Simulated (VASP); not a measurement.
# Zn (Fm-3m) in VASP: further runs

One crystal, Zn, is run at these levels: RPBE, LDA, PBEsol; tasks: single point, relaxation of cell and atoms.

Program: VASP 6.6.1. These are calculated values, not measurements. Logs are shortened: lines on timing, memory, paths and dates and some standing lists are left out, and cuts for length are marked.

### 1 Starting point

The structure is cubic, space group Fm-3m (No. 225). The conventional cell has a = 3.930 Å, b = 3.930 Å, c = 3.930 Å, α = 90.00°, β = 90.00°, γ = 90.00°. Around Zn (site symmetry m-3m) lie 12 Zn at 2.78 Å.

This isn't the form of Zn at room conditions, which is hcp.

### 2 Single point, RPBE

Contents of INCAR:

```
SYSTEM = Zn
PREC = Accurate
ENCUT = 520
EDIFF = 1E-6
ISMEAR = 0
SIGMA = 0.05
LREAL = .FALSE.
LASPH = .TRUE.
NELM = 100
ALGO = Fast
ISIF = 2
LWAVE = .FALSE.
LCHARG = .TRUE.
GGA = RP
LELF = .TRUE.
LVHAR = .TRUE.
NBANDS = 12
```

Contents of KPOINTS:

```
regular mesh
0
G
  12 12 12
  0 0 0
```

Contents of POSCAR:

```
Zn
1.0
    0.0000000000      1.9647760000      1.9647760000
    1.9647760000      0.0000000000      1.9647760000
    1.9647760000      1.9647760000      0.0000000000
Zn
1
Cartesian
    0.0000000000      0.0000000000      0.0000000000
```

Potentials or basis: VASP PAW PBE potentials, release 64 (Zn).

Command:

```
$ cat potpaw_PBE.64/Zn/POTCAR > POTCAR
$ mpirun -np 1 vasp_std > vasp.out
```

OUTCAR:

```text
SYSTEM = Zn
   PREC = Accurate
   ENCUT = 520
   EDIFF = 1E-6
   ISMEAR = 0
   LREAL = .FALSE.
   LASPH = .TRUE.
   NELM = 100
   ISIF = 2
   GGA = RP

 ion  position               nearest neighbor table
   1  0.000  0.000  0.000-

  LATTYP: Found a face centered cubic cell.
 ALAT       =     3.9295520000

  Lattice vectors:

 A1 = (   0.0000000000,   1.9647760000,   1.9647760000)
 A2 = (   1.9647760000,   0.0000000000,   1.9647760000)
 A3 = (   1.9647760000,   1.9647760000,   0.0000000000)

Analysis of symmetry for initial positions (statically):
=====================================================================
 Subroutine PRICEL returns:
 Original cell was already a primitive cell.

 Routine SETGRP: Setting up the symmetry group for a
 face centered cubic supercell.

 Subroutine GETGRP returns: Found 48 space group operations
 (whereof 48 operations were pure point group operations)
 out of a pool of 48 trial point group operations.

The static configuration has the point symmetry O_h .

Analysis of symmetry for dynamics (positions and initial velocities):
=====================================================================
 Subroutine PRICEL returns:
 Original cell was already a primitive cell.

 Routine SETGRP: Setting up the symmetry group for a
 face centered cubic supercell.

 Subroutine GETGRP returns: Found 48 space group operations
 (whereof 48 operations were pure point group operations)
 out of a pool of 48 trial point group operations.

The dynamic configuration has the point symmetry O_h .

 Subroutine INISYM returns: Found 48 space group operations
 (whereof 48 operations are pure point group operations),
 and found     1 'primitive' translations

----------------------------------------------------------------------------------------

                                     Primitive cell

  volume of cell :      15.1694

  direct lattice vectors                    reciprocal lattice vectors
     0.000000000  1.964776000  1.964776000    -0.254481936  0.254481936  0.254481936
     1.964776000  0.000000000  1.964776000     0.254481936 -0.254481936  0.254481936
     1.964776000  1.964776000  0.000000000     0.254481936  0.254481936 -0.254481936

  length of vectors
     2.778612866  2.778612866  2.778612866     0.440775643  0.440775643  0.440775643

  position of ions in fractional coordinates (direct lattice)
     0.000000000  0.000000000  0.000000000

  ion indices of the primitive-cell ions
   primitive index   ion index
                 1           1

----------------------------------------------------------------------------------------

 KPOINTS: regular mesh

Automatic generation of k-mesh.
 Grid dimensions read from file:
 generate k-points for:   12   12   12

 Generating k-lattice:

  Cartesian coordinates                     Fractional coordinates (reciprocal lattice)
    -0.021206828  0.021206828  0.021206828     0.083333333  0.000000000  0.000000000
     0.021206828 -0.021206828  0.021206828     0.000000000  0.083333333  0.000000000
     0.021206828  0.021206828 -0.021206828     0.000000000  0.000000000  0.083333333

  Length of vectors
     0.036731304  0.036731304  0.036731304

  Shift w.r.t. Gamma in fractional coordinates (k-lattice)
     0.000000000  0.000000000  0.000000000

 Subroutine IBZKPT returns following result:
 ===========================================

 Found     72 irreducible k-points:

 Following reciprocal coordinates:
            Coordinates               Weight
  0.000000  0.000000  0.000000      1.000000
  0.083333  0.000000  0.000000      8.000000
  0.166667  0.000000  0.000000      8.000000
  0.250000  0.000000  0.000000      8.000000
  0.333333  0.000000  0.000000      8.000000
  0.416667  0.000000  0.000000      8.000000
[... 16 lines left out ...]
  0.500000  0.166667  0.000000     24.000000
 -0.416667  0.166667  0.000000     24.000000
 [... further k-points ...]
   k-points           NKPTS =     72   k-points in BZ     NKDIM =     72   number of bands    NBANDS=     12
   number of dos      NEDOS =    301   number of ions     NIONS =      1
   total plane-waves  NPLWV =  13824
   dimension x,y,z NGX =    24 NGY =   24 NGZ =   24
   dimension x,y,z NGXF=    48 NGYF=   48 NGZF=   48
   ions per type =               1
   NGX,Y,Z   is equivalent  to a cutoff of  14.36, 14.36, 14.36 a.u.
   NGXF,Y,Z  is equivalent  to a cutoff of  28.72, 28.72, 28.72 a.u.
 SYSTEM =  Zn
   PREC   = accura    normal or accurate (medium, high low for compatibility)
   ISTART =      0    job   : 0-new  1-cont  2-samecut
   ICHARG =      2    charge: 1-file 2-atom 10-const
   ISPIN  =      1    spin polarized calculation?
   LNONCOLLINEAR =      F non collinear calculations
   LSORBIT =      F    spin-orbit coupling
   LASPH  =      T    aspherical Exc in radial PAW
   ENCUT  =  520.0 eV  38.22 Ry    6.18 a.u.   5.17  5.17  5.17*2*pi/ulx,y,z
   NELM   =    100;   NELMIN=  2; NELMDL= -5     # of ELM steps
   EDIFF  = 0.1E-05   stopping-criterion for ELM
   LREAL  =      F    real-space projection
   EDIFFG = 0.1E-04   stopping-criterion for IOM
   NSW    =      0    number of steps for IOM
   IBRION =     -1    ionic relax: 0-MD 1-quasi-New 2-CG
   NFREE  =      0    steps in history (QN), initial steepest desc. (CG)
   ISIF   =      2    stress and relaxation
   ISYM   =      2    0-nonsym 1-usesym 2-fastsym
   POTIM  = 0.5000    time-step for ionic-motion
   TEBEG  =    0.0;   TEEND  =   0.0 temperature during run
   PSTRESS=    0.0 pullay stress
   NELECT =      12.0000    total number of electrons
   NUPDOWN=      -1.0000    fix difference up-down
   EMIN   =  10.00;   EMAX   =-10.00  energy-range for DOS
   EFERMI =   0.00;   METHOD = LEGACY
   ISMEAR =     0;   SIGMA  =   0.05  broadening in eV -4-tet -1-fermi 0-gaus
   EFERMI_NEDOS =   21; number of points for ismear=-14 and -15
   IALGO  =     68    algorithm
   IMIX   =      4    mixing-type and parameters
     AMIX     =   0.40;   BMIX     =  1.00
     AMIX_MAG =   1.60;   BMIX_MAG =  1.00
  volume/ion in A,a.u.               =      15.17       102.37
  Fermi-wavevector in a.u.,A,eV,Ry     =   1.514069  2.861175 31.190044  2.292404
  Thomas-Fermi vector in A             =   2.623775
   LORBIT       =      0    0 simple, 1 ext, 2 COOP (PROOUT), +10 PAW based schemes
   GGA     = RP    functional components
   LHFCALC =     F    Hartree Fock is set to
   AEXX    =    0.0000 exact exchange contribution
   IVDW    =     0    specifies the selected vdW correction
   LEPSILON=     F    determine dielectric tensor
   LRPA    =     F    only Hartree local field effects (RPA)
 non-spin polarized calculation
 RMM-DIIS sequential band-by-band and
 Gauss-broadening in eV      SIGMA  =   0.05
  energy-cutoff  :      520.00
  volume of cell :       15.17
 maximum number of plane-waves:       424
 NGX is ok and might be reduce to    24
   NGX = 11   NGY = 11   NGZ = 11

 number of electron      12.0000008 magnetization

 Free energy of the ion-electron system (eV)
  ---------------------------------------------------
  ext. energy  EPLUGINS =         0.00000000
  ---------------------------------------------------
  free energy    TOTEN  =        -0.70656796 eV

  energy without entropy =       -0.70590407  energy(sigma->0) =       -0.70623602

 E-fermi :   3.2036     XC(G=0): -11.4444

 val. band max:        3.0787091575   @ k =  -0.4167   0.3333   0.0000
 cond. band min:       3.2168523744   @ k =  -0.3333   0.3333   0.1667
 fundamental gap:      0.1381432169
 Fermi energy:         3.2036485290

 k-point     1 :       0.0000    0.0000    0.0000
  band No.  band energies     occupation
      1      -7.1160      2.00000
      2      -4.3861      2.00000
      3      -4.3861      2.00000
      4      -4.3861      2.00000
      5      -4.0077      2.00000
      6      -4.0077      2.00000
      7      21.5765      0.00000
      8      21.5765      0.00000
      9      21.5765      0.00000
     10      22.0460      0.00000
     11      24.2623      0.00000
     12      24.2623      0.00000

 k-point     2 :       0.0833    0.0000    0.0000
  band No.  band energies     occupation
      1      -6.9070      2.00000
      2      -4.4025      2.00000
      3      -4.3630      2.00000
      4      -4.3630      2.00000
      5      -4.0139      2.00000
      6      -4.0139      2.00000
      7      18.4436      0.00000
      8      20.9539      0.00000
      9      20.9540      0.00000
     10      21.8407      0.00000
     11      25.2422      0.00000
     12      25.2422      0.00000

 k-point     3 :       0.1667    0.0000    0.0000
  band No.  band energies     occupation
      1      -6.3065      2.00000
      2      -4.4181      2.00000
      3      -4.3171      2.00000
      4      -4.3171      2.00000
      5      -4.0126      2.00000
      6      -4.0126      2.00000
      7      14.3786      0.00000
      8      20.0249      0.00000
      9      20.0249      0.00000
     10      21.6223      0.00000
     11      26.8312      0.00000
     12      26.9726      0.00000

 k-point     4 :       0.2500    0.0000    0.0000
  band No.  band energies     occupation
      1      -5.5072      2.00000
      2      -4.3070      2.00000
      3      -4.3070      2.00000
      4      -4.2229      2.00000
      5      -3.9552      2.00000
      6      -3.9552      2.00000
      7      10.5578      0.00000
      8      19.3003      0.00000
      9      19.3003      0.00000
     10      21.3090      0.00000
     11      25.1026      0.00000
     12      25.1041      0.00000

 k-point     5 :       0.3333    0.0000    0.0000
  band No.  band energies     occupation
      1      -5.1399      2.00000
      2      -4.3402      2.00000
      3      -4.3402      2.00000
      4      -3.8509      2.00000
      5      -3.8509      2.00000
      6      -3.1701      2.00000
      7       7.0717      0.00000
      8      18.8414      0.00000
      9      18.8414      0.00000
     10      20.9657      0.00000
     11      23.5279      0.00000
     12      23.5279      0.00000
[... 228 lines left out ...]
      1      -4.9471      2.00000
      2      -4.5316      2.00000
      3      -4.2985      2.00000
      4      -4.1644      2.00000
      5      -3.8117      2.00000
      6      -3.2230      2.00000
      7      10.0112      0.00000
      8      15.3339      0.00000
      9      16.5272      0.00000
     10      17.9257      0.00000
     11      23.0676      0.00000
     12      29.3363      0.00000

 k-point    22 :       0.4167    0.1667    0.0000
  band No.  band energies     occupation
      1      -4.8974      2.00000
      2      -4.4415      2.00000
      3      -4.2359      2.00000
      4      -4.1973      2.00000
      5      -3.7359      2.00000
      6      -1.7724      2.00000
      7       6.6698      0.00000
      8      14.8423      0.00000
      9      15.2076      0.00000
     10      17.8313      0.00000
     11      25.9428      0.00000
     12      27.7100      0.00000

 k-point    23 :       0.5000    0.1667    0.0000
  band No.  band energies     occupation
      1      -4.9074      2.00000
      2      -4.4725      2.00000
      3      -4.2321      2.00000
      4      -4.0980      2.00000
      5      -3.7161      2.00000
      6       0.2114      2.00000
      7       3.7191      0.00000
      8      13.5361      0.00000
      9      15.5495      0.00000
     10      18.0554      0.00000
     11      26.4895      0.00000
     12      27.2901      0.00000

 k-point    24 :      -0.4167    0.1667    0.0000
  band No.  band energies     occupation
      1      -4.8919      2.00000
      2      -4.4753      2.00000
      3      -4.2486      2.00000
      4      -4.0420      2.00000
      5      -3.7692      2.00000
      6       0.9374      2.00000
      7       2.8697      2.00000
      8      12.6410      0.00000
      9      16.3580      0.00000
     10      18.6129      0.00000
     11      25.6549      0.00000
     12      26.7214      0.00000

 [... further k-points ...]

------------------------ aborting loop because EDIFF is reached ----------------------------------------

  FORCE on cell =-STRESS in cart. coord.  units (eV):
  Direction    XX          YY          ZZ          XY          YZ          ZX
  --------------------------------------------------------------------------------------
  -------------------------------------------------------------------------------------
  Total        0.2840503      0.2840503      0.2840503     -0.0000000     -0.0000000      0.0000000
  in kB       30.0010652     30.0010652     30.0010652     -0.0000000     -0.0000000      0.0000000
  external PRESSURE =      30.0010652 kB  Pullay stress =       0.0000000 kB

 VOLUME and BASIS-vectors are now :
 -----------------------------------------------------------------------------
  energy-cutoff  :      520.00
  volume of cell :       15.17
      direct lattice vectors                 reciprocal lattice vectors
     0.000000000  1.964776000  1.964776000    -0.254481936  0.254481936  0.254481936
     1.964776000  0.000000000  1.964776000     0.254481936 -0.254481936  0.254481936
     1.964776000  1.964776000  0.000000000     0.254481936  0.254481936 -0.254481936

 POSITION                                       TOTAL-FORCE (eV/Angst)
 -----------------------------------------------------------------------------------
      0.00000      0.00000      0.00000        -0.000000      0.000000     -0.000000
 -----------------------------------------------------------------------------------
    total drift:                               -0.000000     -0.000000     -0.000000

  FREE ENERGIE OF THE ION-ELECTRON SYSTEM (eV)
  ---------------------------------------------------
  free  energy   TOTEN  =        -0.7065679626 eV

  energy  without entropy=       -0.7059040697  energy(sigma->0) =       -0.70623602
```

Wall time 19 s (1 thread of AMD EPYC 7R43 (Zen 3), shared host); peak memory 0.1 GiB.

What came out:

| Quantity | Value |
| --- | --- |
| Free energy | -0.7066 eV |
| Pressure | 3.0 GPa |
| Band gap on the k mesh | none (metal or under the smearing width) |

Levels at points of the mesh, in eV from the Fermi level:
```
           k point  band 4  band 5  band 6  band 7  band 8  band 9
(0.00, 0.00, 0.00)   -7.59   -7.21   -7.21   18.37   18.37   18.37
(0.50, 0.00, 0.00)   -6.93   -6.93   -2.89   -1.32   15.35   15.35
(0.50, 0.50, 0.00)   -6.86   -6.86   -0.97    1.79    8.49    8.49
```

Caveat: the PAW data sets were made with another functional, which shifts forces and pressure a little.

(Part 1 of 2 ends here.)
